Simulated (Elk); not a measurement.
**MgTe in Elk: the effect of functional**

Crystal: MgTe.

```
CELL_PARAMETERS angstrom
0.00000 2.97240 2.97240
2.97240 0.00000 2.97240
2.97240 2.97240 0.00000
ATOMIC_POSITIONS crystal
Te 0.50000 0.50000 0.50000
Mg 0.00000 0.00000 0.00000
```

The cell comes from a database or a generator and needn't be the stable form of this composition.

Alike in all runs:

* Program: Elk 11.2.3 (patched build)
* Task: band structure
* Potentials or basis: APW+lo
* rgkmax: 8
* k mesh: 8 × 8 × 8
* Occupations: fermi-dirac, width 0.05 eV
* Spin: no spin polarisation

| functional | gap on the mesh (eV) |
| --- | --- |
| PBE | 0.45 |
| LDA | ? |
| PBEsol | 0.44 |
| TB-mBJ | 1.23 |

Task: What does the run with functional LDA give?

Result: gap on the mesh 0.36 eV.

Caveats: spin-orbit coupling is left out, which moves the levels of the heavy elements; some core charge leaks from the spheres; this is a model potential without an energy functional, so only levels have meaning (some runs).

Wall times with 2 atoms in the input: PBEsol band structure, 24 s; LDA band structure, 25 s; PBE band structure, 25 s; TB-mBJ band structure, 3.2 min. They ran on 2 threads of Arm Neoverse N1. Launch command: `OMP_NUM_THREADS=2 elk`. This isn't a like-for-like benchmark. The hosts were shared, so the times are rough.
